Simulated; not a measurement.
# InSe (R3m): a single-point run

Wanted: a converged single-point run for InSe (R3m), and a check of what comes out. The structure is shown as the input types it.

A COD entry behind a cell of this session may itself be a prediction, so a difference from it is no test against experiment.

Method: DFT r2SCAN, scalar-relativistic, plane waves, PAW.

1 further run of the same task is left out (it didn't finish). Runs told in other sessions of the task aren't counted.

## (1) Starting point

It takes space group R3m (No. 160, trigonal). The conventional cell has a = 4.044 Å, b = 4.044 Å, c = 26.105 Å, α = 90.00°, β = 90.00°, γ = 120.00°. Around In (site symmetry 3m) lie 3 Se at 2.65 Å and 1 In at 2.80 Å. Se (site symmetry 3m) is surrounded by 3 In at 2.65 Å.

Coordinates:

```
In Se
1.0
     2.02184    1.16731    8.70165
    -2.02184    1.16731    8.70165
     0.00000   -2.33462    8.70165
In Se
2 2
Direct
  0.00249 0.00249 0.00249
  0.10969 0.10969 0.10969
  0.62094 0.62094 0.62094
  0.82458 0.82458 0.82458
```

## (2) Running it

Contents of input.yaml:

```yaml
crystal:
  lattice:
    - [2.021839426272, 1.167309537016, 8.7016546862]
    - [-2.021839426272, 1.167309537016, 8.7016546862]
    - [0.0, -2.334619074033, 8.7016546862]
  atoms:
    - { symbol: In, position: [0.0024918767, 0.0024918767, 0.0024918767] }
    - { symbol: In, position: [0.1096888656, 0.1096888656, 0.1096888656] }
    - { symbol: Se, position: [0.6209374285, 0.6209374285, 0.6209374285] }
    - { symbol: Se, position: [0.8245818291, 0.8245818291, 0.8245818291] }
basis:
  ecutwfc: 500
  ecutrho_ratio: 4
kpoints:
  mp_grid: { grid: [10, 10, 10] }
hamiltonian:
  xc: r2scan
scf:
  occupations: { method: gaussian, width: 2.0 }
  max_iter: 80
output:
  forces: true
  stress: true
```

Run with:

```console
$ dft run input.yaml --threads 4 --pin off --max-ram 7168MiB --backend cpu --events-out ev --progress --plain --runs-dir out
```

Q: Will this input give a usable result? If not, why, and what should change?

The program finished normally. That alone doesn't make the input a sound one.

In the input, scf.occupations.width is 2.0. The width is far wider than usual, so occupations near the Fermi level are blurred and the entropy term grows.

The test: set scf.occupations.width to 0.05.

Cost: of two timed runs behind this (inputs of 4 atoms), the shorter needed 27 s of wall time and the longer 2.2 min, on 4 threads of Arm Neoverse V2. Among them: r2SCAN single point, 2.2 min. The hosts were shared with other jobs. The program was a development build.
